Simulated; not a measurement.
# Ti3Al5: rattled cells

The task, for Ti3Al5: compute energies and forces of randomly disturbed cells.

Program: an electronic-structure code. Level of theory: DFT PBEsol, scalar-relativistic, plane waves, PAW. These are calculated values, not measurements.

1 further run of the same task is left out (set aside as unsound or not needed). Runs told in other sessions of the task aren't counted.

### 1 The structure to begin with

Symmetry: Pmmm, No. 47, orthorhombic system. The conventional cell has a = 3.885 Å, b = 4.002 Å, c = 8.052 Å, α = 90.00°, β = 90.00°, γ = 90.00°. Ti (site symmetry mm2) is surrounded by 10 Al at 2.71 to 2.92 Å and 2 Ti at 2.88 Å. Ti (site symmetry mmm) is surrounded by 8 Al at 2.79 Å and 4 Ti at 2.88 Å. Al (site symmetry mmm) is surrounded by 4 Al at 2.75 Å and 8 Ti at 2.79 to 2.92 Å. Around Al (site symmetry mmm) lie 4 Ti at 2.76 Å and 8 Al at 2.79 to 2.85 Å. Al (site symmetry mmm) has 4 Ti at 2.71 Å and 8 Al at 2.79 to 2.89 Å in its first shell of neighbours. Around Al (site symmetry mm2) lie 6 Al at 2.75 to 2.89 Å and 6 Ti at 2.79 Å.

Coordinates:

```
Ti Al
1.0
     3.88544    0.00000    0.00000
     0.00000    4.00179    0.00000
     0.00000    0.00000    8.05244
Ti Al
3 5
Direct
  0.00000 0.50000 0.26461
  0.00000 0.50000 0.73539
  0.50000 0.50000 0.00000
  0.00000 0.00000 0.00000
  0.00000 0.00000 0.50000
  0.50000 0.50000 0.50000
  0.50000 0.00000 0.24170
  0.50000 0.00000 0.75830
```

It goes back to an entry of the Materials Project, which need not be the stable form.

This cell was relaxed beforehand with the same method: volume 15.65 Å³/atom, gap on the mesh none (metal).

### 2 Zero of energy

Reference values: F = -10047.7944 eV; pressure -0.01 GPa; largest force 0.001 eV/Å; gap on the mesh none (metal). It was computed beforehand with the settings of the runs below.

### 3 Setting up rattled cells

All atoms are moved at random with no net shift, in some cells together with a random strain.

### 4 Point rms move = 0.108 Å

Input file input.yaml:

```yaml
crystal:
  lattice:
    - [3.8854354518, 0.0, 0.0]
    - [0.0, 4.0017892621, 0.0]
    - [0.0, 0.0, 8.052437224]
  atoms:
    - { symbol: Ti, position: [0.0028934713, 0.5122497456, 0.2555673745] }
    - { symbol: Ti, position: [0.0097099727, 0.5161225811, 0.7295111202] }
    - { symbol: Ti, position: [0.505767419, 0.4865894566, -0.0058420201] }
    - { symbol: Al, position: [0.0357203066, 0.0021983963, 0.0032966034] }
    - { symbol: Al, position: [-0.0149543292, -0.0128790928, 0.4958860918] }
    - { symbol: Al, position: [0.5073247668, 0.5180909206, 0.5093688011] }
    - { symbol: Al, position: [0.4694040071, -0.0125907467, 0.2550449238] }
    - { symbol: Al, position: [0.4841343857, -0.0097812606, 0.7571671052] }
basis:
  ecutwfc: 420
kpoints:
  mp_grid: { grid: [10, 10, 6] }
hamiltonian:
  xc: pbesol
scf:
  occupations: { method: gaussian, width: 0.15 }
output:
  forces: true
  stress: true
  eigenvalues: true
```

On the command line:

```sh
> dft run input.yaml --threads 2 --pin off --max-ram 5120MiB --backend cpu --events-out ev --progress --plain --runs-dir out
```

Log, shortened:

```text
Warning: RAYON_NUM_THREADS=2 ignored (pool sized by the plan → 2); use --threads N
[...]
Pseudopotentials: kind: paw
Pseudopotential: Ti, paw, valence charge 12, recommended cutoff 420 eV (normal), Ti.paw
Pseudopotential: Al, paw, valence charge 3, recommended cutoff 420 eV (normal), Al.paw
Functional definition: PBEsol
[...]
Crystal: 8 atoms, lattice volume = 125.205 Å³
Basis set: ecut = 420 eV, 2447 PW (Γ), exchange–correlation on 54×54×108 points (8 copies of the dense FFT grid, shifted against one another)
Bands: 34, of which v1, the nominal top of the filled ones, is band 26 counted from 1 (25 counted from 0)
Symmetry: 1 space group operations
Space group: P1 (ITA 1), of the structure as read, at distance tolerance 5.0e-5 Å
k-points: 304 of 600 (time reversal used)
[...]
SCF iter   1: F=—  HF=-10047.340471 eV  |F-HF|=—  |Δ(HF+E_count)|=         —  Δρ=7.36e-3  dr2=1.90e-1  ethr=1.77e-3  ⟨swp⟩=6.3  Hψ=46916  notcnv=0
[...]
SCF iter   7: F=-10047.322837 eV  HF=-10047.322837 eV  |F-HF|=5.55e-9  |Δ(HF+E_count)|=   6.54e-8  Δρ=2.78e-6  dr2=9.53e-9  ethr=1.96e-10  ⟨swp⟩=9.1  Hψ=41317  notcnv=0
[...]
SCF converged after 7 iterations
Free energy (F): -10047.322837 eV
[...]
E sigma→0 (E₀):  -10047.295428 eV
Entropy (-TS):   -0.054818 eV (-6.852 meV/atom)
Fermi energy:    10.663634 eV
[...]
--- Forces (eV/Å), atoms counted from 1 ---
  atom   1  Ti    -0.48822049    -0.94767830     0.71363693
  atom   2  Ti    -0.48433396    -1.04720766     0.62621551
  atom   3  Ti     0.34432527     0.84154989     0.30497579
  atom   4  Al    -1.17505773    -0.29454817    -0.25248881
  atom   5  Al     0.29058012     0.96458954     0.16149576
  atom   6  Al    -0.31607344    -0.66031916    -0.77481945
  atom   7  Al     1.09348226     0.59068652    -0.71385394
  atom   8  Al     0.73528332     0.55292119    -0.06516052
[...]
--- Stress (GPa, compression-positive) ---
        1.606032       1.100162      -0.230121
        1.100162       0.970116      -0.122017
       -0.230121      -0.122017       0.852662
  P = ⅓ Tr σ = 1.1429 GPa (11.429 kbar)
--- Band table (eV; the first three rows and the last of 304) ---
[...]
```

Wall time 55 s (2 threads of Arm Neoverse V2, shared host); peak memory 1.1 GiB.

### 5 The same system, input altered

Changes to input.yaml since step 4:

```diff
@@ -22,5 +22,7 @@
   occupations: { method: gaussian, width: 0.15 }
+  max_iter: 50
 output:
   forces: true
+  eigenvalues: true
   stress: true
-  eigenvalues: true
+total_charge: 6
```

On the command line:

```sh
> dft run input.yaml --threads 2 --pin off --max-ram 5120MiB --backend cpu --events-out ev --progress --plain --runs-dir out
```

Log, shortened:

```text
Warning: RAYON_NUM_THREADS=2 ignored (pool sized by the plan → 2); use --threads N
[...]
Pseudopotentials: kind: paw
Pseudopotential: Ti, paw, valence charge 12, recommended cutoff 420 eV (normal), Ti.paw
Pseudopotential: Al, paw, valence charge 3, recommended cutoff 420 eV (normal), Al.paw
Functional definition: PBEsol
[...]
Crystal: 8 atoms, lattice volume = 125.205 Å³
Basis set: ecut = 420 eV, 2447 PW (Γ), exchange–correlation on 54×54×108 points (8 copies of the dense FFT grid, shifted against one another)
Bands: 31, of which v1, the nominal top of the filled ones, is band 23 counted from 1 (22 counted from 0)
Symmetry: 1 space group operations
Space group: P1 (ITA 1), of the structure as read, at distance tolerance 5.0e-5 Å
k-points: 304 of 600 (time reversal used)
[...]
SCF converged after 14 iterations
Free energy (F): -10107.428087 eV
[...]
E sigma→0 (E₀):  -10107.380943 eV
Entropy (-TS):   -0.094287 eV (-11.786 meV/atom)
Fermi energy:    9.455854 eV
[...]
--- Forces (eV/Å), atoms counted from 1 ---
  atom   1  Ti    -0.59931003    -0.85377453    -0.26346226
  atom   2  Ti    -0.58626716    -0.93860460     1.86457240
  atom   3  Ti     0.54790025     0.34389200     0.33759183
  atom   4  Al    -1.45871956    -0.20307193    -0.25887894
  atom   5  Al     0.30411394     1.01419645     0.14864810
  atom   6  Al    -0.32130530    -0.72879243    -0.90221781
  atom   7  Al     1.24402295     0.70591538    -0.08712875
  atom   8  Al     0.86955831     0.66022847    -0.83912124
[...]
--- Stress (GPa, compression-positive) ---
       58.964647       1.166723      -0.345371
        1.166723      55.504628      -0.166114
       -0.345372      -0.166114      55.053900
  P = ⅓ Tr σ = 56.5077 GPa (565.077 kbar)
--- Band table (eV; the first three rows and the last of 304) ---
[...]
```

It took 1.9 min on 2 threads of Arm Neoverse V2, shared host; peak memory 1 GiB.

### 6 A look at that input

This run ends as converged. It gives a pressure of 57 GPa, far from the sound run.

The suspect setting: total_charge is 6. With this charge the calculation describes a differently charged system.

To undo it: delete total_charge (the default then holds).

| run | ending | energy change | pressure (GPa) | gap (eV) | force (eV/Å) | cycles | time |
| --- | --- | --- | --- | --- | --- | --- | --- |
| step 4 | converged | - | 1.1 | 0.00 | 1.43 | 7 | 55 s |
| altered | converged | not comparable | 56.5 | 0.00 | 2.17 | 14 | 1.9 min |

A change of charge puts the total energy on another scale; the pressure goes from 1.1 to 56.5 GPa and the largest force goes from 1.43 to 2.17 eV/Å. A charged periodic cell is neutralised by a uniform background, so its energy and pressure also depend on the cell's size. Cost: 14 SCF cycles against 7, 1.9 min against 55 s.

### 7 At rms move = 0.178 Å

Input file input.yaml:

```yaml
crystal:
  lattice:
    - [3.8854354518, 0.0, 0.0]
    - [0.0, 4.0017892621, 0.0]
    - [0.0, 0.0, 8.052437224]
  atoms:
    - { symbol: Ti, position: [0.0164627861, 0.5087710691, 0.2471313761] }
    - { symbol: Ti, position: [-0.0095474527, 0.467905623, 0.7631050921] }
    - { symbol: Ti, position: [0.4947290965, 0.4942824097, -0.0050998465] }
    - { symbol: Al, position: [0.0132957581, 0.0124483675, -0.0140796181] }
    - { symbol: Al, position: [-0.0091413324, -0.0448528469, 0.5013664502] }
    - { symbol: Al, position: [0.5041619127, 0.5077629727, 0.5027463197] }
    - { symbol: Al, position: [0.4632066678, -0.0086547118, 0.2353676406] }
    - { symbol: Al, position: [0.5268325639, 0.0623371167, 0.7694625859] }
basis:
  ecutwfc: 420
kpoints:
  mp_grid: { grid: [10, 10, 6] }
hamiltonian:
  xc: pbesol
scf:
  occupations: { method: gaussian, width: 0.15 }
output:
  forces: true
  stress: true
  eigenvalues: true
```

On the command line:

```sh
> dft run input.yaml --threads 2 --pin off --max-ram 5120MiB --backend cpu --events-out ev --progress --plain --runs-dir out
```

Log, shortened:

```text
[...]
SCF converged after 7 iterations
Free energy (F): -10046.422631 eV
[...]
E sigma→0 (E₀):  -10046.392854 eV
Entropy (-TS):   -0.059554 eV (-7.444 meV/atom)
Fermi energy:    10.686299 eV
[...]
--- Forces (eV/Å), atoms counted from 1 ---
  atom   1  Ti    -1.26756781    -0.80169784     0.88495595
  atom   2  Ti     1.19238984     2.56244240    -2.46334885
  atom   3  Ti     0.34237057     0.91280863     1.14840656
  atom   4  Al    -0.38299496    -0.86851456     1.22504911
  atom   5  Al     0.28009293     1.26177223     0.15203456
  atom   6  Al    -0.21468474    -0.72101274    -0.03477946
  atom   7  Al     1.32532256     0.48180566     0.27840052
  atom   8  Al    -1.27493063    -2.82760278    -1.19071762
[...]
--- Stress (GPa, compression-positive) ---
        5.688799       2.123441       0.425017
        2.123441       4.909862       0.166089
        0.425018       0.166089       2.225312
  P = ⅓ Tr σ = 4.2747 GPa (42.747 kbar)
--- Band table (eV; the first three rows and the last of 304) ---
[...]
```

Wall time 54 s (2 threads of Arm Neoverse V2, shared host); peak memory 1.1 GiB.

### 8 rms move = 0.202 Å

Input file input.yaml:

```yaml
crystal:
  lattice:
    - [3.8854354518, 0.0, 0.0]
    - [0.0, 4.0017892621, 0.0]
    - [0.0, 0.0, 8.052437224]
  atoms:
    - { symbol: Ti, position: [0.0286029901, 0.5090648749, 0.2349882138] }
    - { symbol: Ti, position: [-0.0108197162, 0.4747248832, 0.7498584954] }
    - { symbol: Ti, position: [0.4877519608, 0.4971284721, -0.0171754853] }
    - { symbol: Al, position: [-0.0150234727, 0.0585418775, 0.0001935915] }
    - { symbol: Al, position: [-0.0363733037, 0.001660693, 0.4981927621] }
    - { symbol: Al, position: [0.5309475785, 0.4598242162, 0.5062606259] }
    - { symbol: Al, position: [0.5000205758, -0.0002209528, 0.2341433341] }
    - { symbol: Al, position: [0.5148933875, -0.0007240641, 0.7935384626] }
basis:
  ecutwfc: 420
kpoints:
  mp_grid: { grid: [10, 10, 6] }
hamiltonian:
  xc: pbesol
scf:
  occupations: { method: gaussian, width: 0.15 }
output:
  forces: true
  stress: true
  eigenvalues: true
```

On the command line:

```sh
> dft run input.yaml --threads 2 --pin off --max-ram 5120MiB --backend cpu --events-out ev --progress --plain --runs-dir out
```

Log, shortened:

```text
Warning: RAYON_NUM_THREADS=2 ignored (pool sized by the plan → 2); use --threads N
[...]
Pseudopotentials: kind: paw
Pseudopotential: Ti, paw, valence charge 12, recommended cutoff 420 eV (normal), Ti.paw
Pseudopotential: Al, paw, valence charge 3, recommended cutoff 420 eV (normal), Al.paw
Functional definition: PBEsol
[...]
Crystal: 8 atoms, lattice volume = 125.205 Å³
Basis set: ecut = 420 eV, 2447 PW (Γ), exchange–correlation on 54×54×108 points (8 copies of the dense FFT grid, shifted against one another)
Bands: 34, of which v1, the nominal top of the filled ones, is band 26 counted from 1 (25 counted from 0)
Symmetry: 1 space group operations
Space group: P1 (ITA 1), of the structure as read, at distance tolerance 5.0e-5 Å
k-points: 304 of 600 (time reversal used)
[...]
SCF converged after 7 iterations
Free energy (F): -10046.299349 eV
[...]
E sigma→0 (E₀):  -10046.269111 eV
Entropy (-TS):   -0.060477 eV (-7.560 meV/atom)
Fermi energy:    10.654051 eV
[...]
--- Forces (eV/Å), atoms counted from 1 ---
  atom   1  Ti    -1.10500132    -0.01199152     1.99940790
  atom   2  Ti     0.72490451     1.25151535    -1.49792522
  atom   3  Ti     0.37189224     0.87984309     1.94306493
  atom   4  Al     0.68151225    -2.03179279     0.45404213
  atom   5  Al     1.35161691    -0.83462959    -0.01832473
  atom   6  Al    -1.39014142     0.94654437    -0.34648356
  atom   7  Al     0.27093817     0.20039671     0.11401654
  atom   8  Al    -0.90571516    -0.39987133    -2.64778669
[...]
--- Stress (GPa, compression-positive) ---
        4.586208      -0.647163       0.904200
       -0.647163       6.080109       0.031501
        0.904200       0.031502       4.337940
  P = ⅓ Tr σ = 5.0014 GPa (50.014 kbar)
--- Band table (eV; the first three rows and the last of 304) ---
[...]
```

It took 54 s on 2 threads of Arm Neoverse V2, shared host; peak memory 1.1 GiB.

### 9 Variant: mp_grid.grid [7, 7, 4], accuracy low, ecutwfc left out

Changes to input.yaml since step 8:

```diff
@@ -14,6 +14,4 @@
     - { symbol: Al, position: [0.5148933875, -0.0007240641, 0.7935384626] }
-basis:
-  ecutwfc: 420
 kpoints:
-  mp_grid: { grid: [10, 10, 6] }
+  mp_grid: { grid: [7, 7, 4] }
 hamiltonian:
@@ -24,3 +22,4 @@
   forces: true
+  eigenvalues: true
   stress: true
-  eigenvalues: true
+accuracy: low
```

On the command line:

```sh
> dft run input.yaml --threads 2 --pin off --max-ram 5120MiB --backend cpu --events-out ev --progress --plain --runs-dir out
```

Log, shortened:

```text
Warning: RAYON_NUM_THREADS=2 ignored (pool sized by the plan → 2); use --threads N
[...]
Pseudopotentials: kind: paw
Pseudopotential: Ti, paw, valence charge 12, recommended cutoff 420 eV (normal), Ti.paw
Pseudopotential: Al, paw, valence charge 3, recommended cutoff 420 eV (normal), Al.paw
Functional definition: PBEsol
[...]
Crystal: 8 atoms, lattice volume = 125.205 Å³
Basis set: ecut = 420 eV, 2447 PW (Γ), exchange–correlation on 54×54×108 points (8 copies of the dense FFT grid, shifted against one another)
Bands: 34, of which v1, the nominal top of the filled ones, is band 26 counted from 1 (25 counted from 0)
Symmetry: 1 space group operations
Space group: P1 (ITA 1), of the structure as read, at distance tolerance 5.0e-5 Å
k-points: 99 of 196 (time reversal used)
[...]
SCF converged after 7 iterations
Free energy (F): -10046.299700 eV
[...]
E sigma→0 (E₀):  -10046.267727 eV
Entropy (-TS):   -0.063947 eV (-7.993 meV/atom)
Fermi energy:    10.645323 eV
[...]
--- Forces (eV/Å), atoms counted from 1 ---
  atom   1  Ti    -1.10452104     0.01513417     2.00636069
  atom   2  Ti     0.72693460     1.26039622    -1.50236977
  atom   3  Ti     0.37302398     0.88081212     1.92846417
  atom   4  Al     0.67459537    -2.05377872     0.45680245
  atom   5  Al     1.35046389    -0.84209787    -0.01794714
  atom   6  Al    -1.38533026     0.95179394    -0.34948973
  atom   7  Al     0.26867512     0.19291975     0.10532793
  atom   8  Al    -0.90383540    -0.40516743    -2.62713712
[...]
--- Stress (GPa, compression-positive) ---
        4.625169      -0.659867       0.894958
       -0.659867       6.011124      -0.005456
        0.894958      -0.005456       4.311807
  P = ⅓ Tr σ = 4.9827 GPa (49.827 kbar)
--- Band table (eV; the first three rows and the last of 99) ---
[...]
```

Wall time 18 s (2 threads of Arm Neoverse V2, shared host); peak memory 0.56 GiB.

| run | ending | energy change | pressure (GPa) | gap (eV) | force (eV/Å) | cycles | time |
| --- | --- | --- | --- | --- | --- | --- | --- |
| step 8 | converged | 0 | 5.0 | 0.00 | 2.83 | 7 | 54 s |
| variant | converged | 0.0 meV/atom | 5.0 | 0.00 | 2.81 | 7 | 18 s |

Changing the k-point mesh and accuracy level leaves the energy as it was (0.0 meV/atom). Cost: 18 s against 54 s.

### 10 Point rms move = 0.289 Å

Input file input.yaml:

```yaml
crystal:
  lattice:
    - [3.8784373514, -0.0019753148, -0.0029464086]
    - [-0.0020344679, 3.9906563206, 0.0134580722]
    - [-0.006106335, 0.027080457, 8.1504732675]
  atoms:
    - { symbol: Ti, position: [0.0547908755, 0.4791402235, 0.292986769] }
    - { symbol: Ti, position: [-0.0403650039, 0.5647713119, 0.7212529646] }
    - { symbol: Ti, position: [0.5755371874, 0.4475156883, 0.0254181939] }
    - { symbol: Al, position: [-0.037234941, -0.0236687388, -0.0190764957] }
    - { symbol: Al, position: [-0.0450518682, 0.0355594126, 0.4822238219] }
    - { symbol: Al, position: [0.549587036, 0.4429926868, 0.4899264986] }
    - { symbol: Al, position: [0.4899258319, 0.01928357, 0.2383523146] }
    - { symbol: Al, position: [0.4528108824, 0.0344058457, 0.7689159331] }
basis:
  ecutwfc: 420
kpoints:
  mp_grid: { grid: [10, 10, 6] }
hamiltonian:
  xc: pbesol
scf:
  occupations: { method: gaussian, width: 0.15 }
output:
  forces: true
  stress: true
  eigenvalues: true
  write_density: true
  write_potential: true
  elf: true
  volumetric_format: npy
```

On the command line:

```sh
> dft run input.yaml --threads 2 --pin off --max-ram 5120MiB --backend cpu --events-out ev --progress --plain --runs-dir out
```

Log, shortened:

```text
Warning: RAYON_NUM_THREADS=2 ignored (pool sized by the plan → 2); use --threads N
[...]
Pseudopotentials: kind: paw
Pseudopotential: Ti, paw, valence charge 12, recommended cutoff 420 eV (normal), Ti.paw
Pseudopotential: Al, paw, valence charge 3, recommended cutoff 420 eV (normal), Al.paw
Functional definition: PBEsol
[...]
Crystal: 8 atoms, lattice volume = 126.148 Å³
Basis set: ecut = 420 eV, 2473 PW (Γ), exchange–correlation on 54×54×120 points (8 copies of the dense FFT grid, shifted against one another)
Bands: 34, of which v1, the nominal top of the filled ones, is band 26 counted from 1 (25 counted from 0)
Symmetry: 1 space group operations
Space group: P1 (ITA 1), of the structure as read, at distance tolerance 5.0e-5 Å
k-points: 304 of 600 (time reversal used)
[...]
SCF converged after 7 iterations
Free energy (F): -10044.475149 eV
[...]
E sigma→0 (E₀):  -10044.440709 eV
Entropy (-TS):   -0.068881 eV (-8.610 meV/atom)
Fermi energy:    10.405237 eV
[...]
--- Forces (eV/Å), atoms counted from 1 ---
  atom   1  Ti    -1.29627270     1.82030250    -3.07307939
  atom   2  Ti     1.18717556    -2.07792087     0.62546663
  atom   3  Ti    -2.53713182     3.16374797    -1.08857737
  atom   4  Al     1.93539588    -0.28216158     1.07057766
  atom   5  Al     2.42441429    -3.31692428     2.04158640
  atom   6  Al    -2.93729848     2.77391019     0.84517343
  atom   7  Al     0.70844643    -2.09785446     0.41995108
  atom   8  Al     0.51528265     0.01689325    -0.84109150
[...]
--- Stress (GPa, compression-positive) ---
        7.600467      -4.666819       0.774150
       -4.666819      10.670901      -2.582221
        0.774149      -2.582220       7.576880
  P = ⅓ Tr σ = 8.6161 GPa (86.161 kbar)
--- Band table (eV; the first three rows and the last of 304) ---
[...]
```

Wall time 75 s (2 threads of Arm Neoverse V2, shared host); peak memory 1.1 GiB.

Density in a lattice plane of the grid's cell (edges 3.88 and 8.15 Å, at 0.443 of the third edge), which holds Ti and Al.

Ten even steps from '0' (0.07 e/Å³) to '9' (9.41 e/Å³):
```
000000232000
000000000000
000000000000
100000000001
410000000014
420000000024
100000000001
000000000000
000000000000
000000000000
000000000000
000000000000
553000000002
996100000004
674000000002
110000000000
000000000000
000000232000
000002897100
000002897100
```
Columns run along the first of these edges and rows up along the second, over one cell in 12 and 20 even steps from the bottom left corner. Atoms in the plane (fractional): Ti at (0.05, 0.29), Ti at (0.58, 0.03), Al at (0.55, 0.49).

ELF in the same plane.

Ten even steps from ' ' (0.04) to '@' (0.71):
```
++++==....==%%%%##--..--
==--==--::..  ....::====
    ::==++++========--..
==::..::++####**==..--++
%%##::..==####++....##%%
%%##::..==**##++::::##%%
++--..::++%%@@%%++::==++
....::++##%%%%%%%%**--..
====**%%##--    --%%%%**
****%%@@%%  ....  ##@@%%
--::++%%@@::    ..##%%**
::::--==####====++**==::
####%%--::**%%##++::::##
--..##==  --####==  ::##
##**%%==..==##**++..::%%
++==--::==**++======::==
..  ..--==::......::----
++====--..==%%%%##--..==
++**==  ..##++..**##..::
++++--  ..%%++..****  ..
```
Columns run along the first of these edges and rows up along the second, over one cell in 12 and 20 even steps from the bottom left corner. Atoms in the plane (fractional): Ti at (0.05, 0.29), Ti at (0.58, 0.03), Al at (0.55, 0.49).

Both are smooth fields of the valence electrons: close to the nuclei they are not physical.

The highest ELF values outside the cores: 0.85 on the Al–Al line, 1.1 Å from Al; 0.79 beside Al, off the lines to its neighbours, 1.0 Å from Al.

### 11 The scan collected

Collected from the runs (energy zero: the undisturbed cell):

| rms move (Å) | ΔE (meV/atom) | largest force (eV/Å) | shortest distance (Å) | pressure (GPa) |
| --- | --- | --- | --- | --- |
| 0.000 | 0.0 | 0.00 | 2.71 | 0.0 |
| 0.108 | 59.0 | 1.43 | 2.62 | 1.1 |
| 0.178 | 171.5 | 3.75 | 2.42 | 4.3 |
| 0.202 | 186.9 | 2.83 | 2.48 | 5.0 |
| 0.289 | 414.9 | 4.59 | 2.26 | 8.6 |

### 12 Summary of results

```
                                                                                quantity                                         value
                                                                          costliest cell      414.9 meV/atom at an rms move of 0.289 Å
                                        step 5, run with total_charge 6 (against step 4)  converged, 14 SCF cycles; not a sound result
step 9, run with mp_grid.grid [7, 7, 4], accuracy low, ecutwfc left out (against step 8)                                  0.0 meV/atom
```

The cost runs from 59.0 to 414.9 meV/atom. Energy over the square of the rms move lies between 4.6 and 5.4 eV/Å² per atom; a harmonic solid under isotropic random moves would keep it roughly constant, while strain and close contacts change it.
